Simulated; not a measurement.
InBi:

```
Bi In
1.0
     4.95890    0.00000    0.00000
     0.00000    4.95890    0.00000
     0.00000    0.00000    4.83960
Bi In
2 2
Direct
  0.50000 0.00000 0.60820
  0.00000 0.50000 0.39180
  0.50000 0.50000 0.00000
  0.00000 0.00000 0.00000
```

| Quantity | Value |
| --- | --- |
| Program | unnamed code |
| Task | relaxation of cell and atoms |
| Functional | PBE |
| Potentials or basis | built-in PAW |
| Cutoff | 420 eV (not typed: the program's choice for these potentials) |
| k mesh | 6 × 6 × 6 |
| Occupations | fermi-dirac, width 0.05 eV |
| Spin | no spin polarisation |

At the start: volume 29.75 Å³/atom.

Problem. How do energy, volume and symmetry change on relaxing?

Solution. It ends after 5 steps and the volume is 31.13 Å³/atom (+4.6 %); space group P4/nmm (No. 129, to 0.05 Å).

Step by step:
| step | energy change (eV) | largest force (eV/Å) | volume (Å³) |
| --- | --- | --- | --- |
| 1 | 0.0000 | 0.1238 | 119.01 |
| 2 | -0.0267 | 0.0867 | 125.43 |
| 3 | -0.0306 | 0.0299 | 124.27 |
| 4 | -0.0316 | 0.0067 | 124.51 |
| 5 | -0.0328 | 0.0068 | 124.51 |

Final structure:
```
Bi In
1.0
     4.99308    0.00000    0.00000
     0.00000    4.99308    0.00000
     0.00000    0.00000    4.99433
Bi In
2 2
Direct
  0.50000 0.00000 0.61197
  0.00000 0.50000 0.38803
  0.50000 0.50000 0.00000
  0.00000 0.00000 0.00000
```

Caveat: the plane-wave basis is chosen anew once the cell has moved, so the energies of steps on either side of that aren't comparable.

The PBE cell relaxation behind this (4 atoms in its input) needed 23 s of wall time on 2 threads of Arm Neoverse V1, with a peak memory of 0.49 GiB. Command: `dft run input.yaml --threads 2 --pin off --max-ram 5120MiB --backend cpu --events-out ev --progress --plain --runs-dir out`. The host was shared, so the time is rough. The program was a development build.
